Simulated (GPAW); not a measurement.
Write an ASE script for GPAW 26.7.0 that does the following.

* Task: equation of state
* Functional: vdW-DF2
* Potentials or basis: GPAW PAW data sets (gpaw-data 1.2.1)
* Cutoff: 800 eV
* Basis: pw
* k mesh: 8 × 8 × 8
* Occupations: fermi-dirac, width 0.05 eV
* Spin: no spin polarisation
* Maxiter: 150
* Eos scales: [0.94, 0.96, 0.98, 1.0, 1.02, 1.04, 1.06]

The structure of HfC lies in HfC.cif:

```cif
data_HfC
_cell_length_a 4.65000000
_cell_length_b 4.65000000
_cell_length_c 4.65000000
_cell_angle_alpha 90.00000000
_cell_angle_beta 90.00000000
_cell_angle_gamma 90.00000000
_space_group_name_H-M_alt 'Fm-3m'
_space_group_name_Hall '-F 4 2 3'
_space_group_IT_number 225
loop_
_space_group_symop_operation_xyz
'x,y,z'
'-x,-y,-z'
'-y,x,z'
'y,-x,-z'
'-x,-y,z'
'x,y,-z'
'y,-x,z'
'-y,x,-z'
'x,-y,-z'
'-x,y,z'
'-y,-x,-z'
'y,x,z'
'-x,y,-z'
'x,-y,z'
'y,x,-z'
'-y,-x,z'
'z,x,y'
'-z,-x,-y'
'z,-y,x'
'-z,y,-x'
'z,-x,-y'
'-z,x,y'
'z,y,-x'
'-z,-y,x'
'-z,x,-y'
'z,-x,y'
'-z,-y,-x'
'z,y,x'
'-z,-x,y'
'z,x,-y'
'-z,y,x'
'z,-y,-x'
'y,z,x'
'-y,-z,-x'
'x,z,-y'
'-x,-z,y'
'-y,z,-x'
'y,-z,x'
'-x,z,y'
'x,-z,-y'
'-y,-z,x'
'y,z,-x'
'-x,-z,-y'
'x,z,y'
'y,-z,-x'
'-y,z,x'
'x,-z,y'
'-x,z,-y'
'x,y+1/2,z+1/2'
'-x,-y+1/2,-z+1/2'
'-y,x+1/2,z+1/2'
'y,-x+1/2,-z+1/2'
'-x,-y+1/2,z+1/2'
'x,y+1/2,-z+1/2'
'y,-x+1/2,z+1/2'
'-y,x+1/2,-z+1/2'
'x,-y+1/2,-z+1/2'
'-x,y+1/2,z+1/2'
'-y,-x+1/2,-z+1/2'
'y,x+1/2,z+1/2'
'-x,y+1/2,-z+1/2'
'x,-y+1/2,z+1/2'
'y,x+1/2,-z+1/2'
'-y,-x+1/2,z+1/2'
'z,x+1/2,y+1/2'
'-z,-x+1/2,-y+1/2'
'z,-y+1/2,x+1/2'
'-z,y+1/2,-x+1/2'
'z,-x+1/2,-y+1/2'
'-z,x+1/2,y+1/2'
'z,y+1/2,-x+1/2'
'-z,-y+1/2,x+1/2'
'-z,x+1/2,-y+1/2'
'z,-x+1/2,y+1/2'
'-z,-y+1/2,-x+1/2'
'z,y+1/2,x+1/2'
'-z,-x+1/2,y+1/2'
'z,x+1/2,-y+1/2'
'-z,y+1/2,x+1/2'
'z,-y+1/2,-x+1/2'
'y,z+1/2,x+1/2'
'-y,-z+1/2,-x+1/2'
'x,z+1/2,-y+1/2'
'-x,-z+1/2,y+1/2'
'-y,z+1/2,-x+1/2'
'y,-z+1/2,x+1/2'
'-x,z+1/2,y+1/2'
'x,-z+1/2,-y+1/2'
'-y,-z+1/2,x+1/2'
'y,z+1/2,-x+1/2'
'-x,-z+1/2,-y+1/2'
'x,z+1/2,y+1/2'
'y,-z+1/2,-x+1/2'
'-y,z+1/2,x+1/2'
'x,-z+1/2,y+1/2'
'-x,z+1/2,-y+1/2'
'x+1/2,y,z+1/2'
'-x+1/2,-y,-z+1/2'
'-y+1/2,x,z+1/2'
'y+1/2,-x,-z+1/2'
'-x+1/2,-y,z+1/2'
'x+1/2,y,-z+1/2'
'y+1/2,-x,z+1/2'
'-y+1/2,x,-z+1/2'
'x+1/2,-y,-z+1/2'
'-x+1/2,y,z+1/2'
'-y+1/2,-x,-z+1/2'
'y+1/2,x,z+1/2'
'-x+1/2,y,-z+1/2'
'x+1/2,-y,z+1/2'
'y+1/2,x,-z+1/2'
'-y+1/2,-x,z+1/2'
'z+1/2,x,y+1/2'
'-z+1/2,-x,-y+1/2'
'z+1/2,-y,x+1/2'
'-z+1/2,y,-x+1/2'
'z+1/2,-x,-y+1/2'
'-z+1/2,x,y+1/2'
'z+1/2,y,-x+1/2'
'-z+1/2,-y,x+1/2'
'-z+1/2,x,-y+1/2'
'z+1/2,-x,y+1/2'
'-z+1/2,-y,-x+1/2'
'z+1/2,y,x+1/2'
'-z+1/2,-x,y+1/2'
'z+1/2,x,-y+1/2'
'-z+1/2,y,x+1/2'
'z+1/2,-y,-x+1/2'
'y+1/2,z,x+1/2'
'-y+1/2,-z,-x+1/2'
'x+1/2,z,-y+1/2'
'-x+1/2,-z,y+1/2'
'-y+1/2,z,-x+1/2'
'y+1/2,-z,x+1/2'
'-x+1/2,z,y+1/2'
'x+1/2,-z,-y+1/2'
'-y+1/2,-z,x+1/2'
'y+1/2,z,-x+1/2'
'-x+1/2,-z,-y+1/2'
'x+1/2,z,y+1/2'
'y+1/2,-z,-x+1/2'
'-y+1/2,z,x+1/2'
'x+1/2,-z,y+1/2'
'-x+1/2,z,-y+1/2'
'x+1/2,y+1/2,z'
'-x+1/2,-y+1/2,-z'
'-y+1/2,x+1/2,z'
'y+1/2,-x+1/2,-z'
'-x+1/2,-y+1/2,z'
'x+1/2,y+1/2,-z'
'y+1/2,-x+1/2,z'
'-y+1/2,x+1/2,-z'
'x+1/2,-y+1/2,-z'
'-x+1/2,y+1/2,z'
'-y+1/2,-x+1/2,-z'
'y+1/2,x+1/2,z'
'-x+1/2,y+1/2,-z'
'x+1/2,-y+1/2,z'
'y+1/2,x+1/2,-z'
'-y+1/2,-x+1/2,z'
'z+1/2,x+1/2,y'
'-z+1/2,-x+1/2,-y'
'z+1/2,-y+1/2,x'
'-z+1/2,y+1/2,-x'
'z+1/2,-x+1/2,-y'
'-z+1/2,x+1/2,y'
'z+1/2,y+1/2,-x'
'-z+1/2,-y+1/2,x'
'-z+1/2,x+1/2,-y'
'z+1/2,-x+1/2,y'
'-z+1/2,-y+1/2,-x'
'z+1/2,y+1/2,x'
'-z+1/2,-x+1/2,y'
'z+1/2,x+1/2,-y'
'-z+1/2,y+1/2,x'
'z+1/2,-y+1/2,-x'
'y+1/2,z+1/2,x'
'-y+1/2,-z+1/2,-x'
'x+1/2,z+1/2,-y'
'-x+1/2,-z+1/2,y'
'-y+1/2,z+1/2,-x'
'y+1/2,-z+1/2,x'
'-x+1/2,z+1/2,y'
'x+1/2,-z+1/2,-y'
'-y+1/2,-z+1/2,x'
'y+1/2,z+1/2,-x'
'-x+1/2,-z+1/2,-y'
'x+1/2,z+1/2,y'
'y+1/2,-z+1/2,-x'
'-y+1/2,z+1/2,x'
'x+1/2,-z+1/2,y'
'-x+1/2,z+1/2,-y'
loop_
_atom_site_label
_atom_site_type_symbol
_atom_site_symmetry_multiplicity
_atom_site_Wyckoff_symbol
_atom_site_fract_x
_atom_site_fract_y
_atom_site_fract_z
_atom_site_occupancy
Hf1 Hf 4 b 0.5000000000 0.0000000000 0.0000000000 1
C1 C 4 a 0.0000000000 0.0000000000 0.0000000000 1
```

One way to write it, as run:

run.py

```python
import spglib
from ase import Atoms
from ase.eos import EquationOfState
from ase.io import Trajectory, read
from ase.units import GPa
from gpaw import GPAW, PW

atoms = read('HfC.cif')
cell, positions, numbers = spglib.find_primitive(
    (atoms.cell[:], atoms.get_scaled_positions(), atoms.numbers), symprec=1e-4)
atoms = Atoms(numbers, cell=cell, scaled_positions=positions, pbc=True)

traj = Trajectory('eos.traj', 'w')
volumes, energies = [], []
for x in [0.94, 0.96, 0.98, 1.0, 1.02, 1.04, 1.06]:
    a = atoms.copy()
    a.set_cell(atoms.cell * x**(1 / 3), scale_atoms=True)
    calc = GPAW(mode=PW(800),
                xc={'name': 'vdW-DF2', 'backend': 'libvdwxc'},
                kpts={'size': (8, 8, 8), 'gamma': True},
                occupations={'name': 'fermi-dirac', 'width': 0.05},
                nbands=18,
                convergence={'density': 1e-05, 'energy': 1e-05},
                maxiter=150,
                txt=f'eos-{x:.2f}.txt')
    a.calc = calc
    energies.append(a.get_potential_energy(force_consistent=True))
    volumes.append(a.get_volume())
    calc.write(f'eos-{x:.2f}.gpw')
    traj.write(a)
    print(f'{x:.2f} {volumes[-1]:10.4f} A^3 {energies[-1]:14.6f} eV', flush=True)

v0, e0, B = EquationOfState(volumes, energies, eos='birchmurnaghan').fit()
print(f'V0 = {v0:.4f} A^3, E0 = {e0:.6f} eV, B0 = {B / GPa:.2f} GPa')
```

Potentials or basis: GPAW PAW data sets (gpaw-data 1.2.1), pw.

Command:

```console
$ OMP_NUM_THREADS=1 python run.py
```

It gave:

* Equilibrium volume: 13.29 Å³/atom (rough: see the caveat)
* Bulk modulus: 215 GPa (rough)

Caveat: the minimum lies near or beyond the end of the volumes run; the PAW data sets were made with another functional, which shifts forces and pressure a little.

Wall time 2.2 min on 1 thread of Arm Neoverse V1, on a shared host, peak memory 0.32 GiB.
